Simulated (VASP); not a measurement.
SiRu: single point with PBE

Crystal: SiRu.

```xyz
2
Lattice="2.9161 0.0000 0.0000 0.0000 2.9161 0.0000 0.0000 0.0000 2.9161" Properties=species:S:1:pos:R:3 pbc="T T T"
Si    1.4581    1.4581    1.4581
Ru    0.0000    0.0000    0.0000
```

The cell comes from a database or a generator and needn't be the stable form of this composition.

```yaml
Program: VASP 6.6.1
Task: single point
Functional: PBE
Potentials_or_basis: VASP PAW PBE potentials, release 64 (Si, Ru_pv)
Cutoff: 520 eV
k_mesh: 6 × 6 × 6
Occupations: gaussian, width 0.1 eV
Spin: no spin polarisation
```

The pressure is 6.0 GPa and the band gap on the k mesh is none (metal or under the smearing width).

Levels at points of the mesh, in eV from the Fermi level:
```tsv
k point	band 7	band 8	band 9	band 10	band 11	band 12
(0.00, 0.00, 0.00)	-1.42	-1.42	-1.42	2.18	2.18	2.18
(0.50, 0.00, 0.00)	-3.85	-3.85	-1.09	0.66	4.96	8.42
(0.50, 0.50, 0.00)	-4.73	-3.00	-3.00	0.16	2.81	3.96
(0.50, 0.50, 0.50)	-3.67	0.26	0.26	2.32	2.32	2.32
```

Run time: 4.5 s on 1 thread of Intel(R) Xeon(R) Platinum 8488C (Sapphire Rapids), with other jobs on the host, peak memory 0.14 GiB.
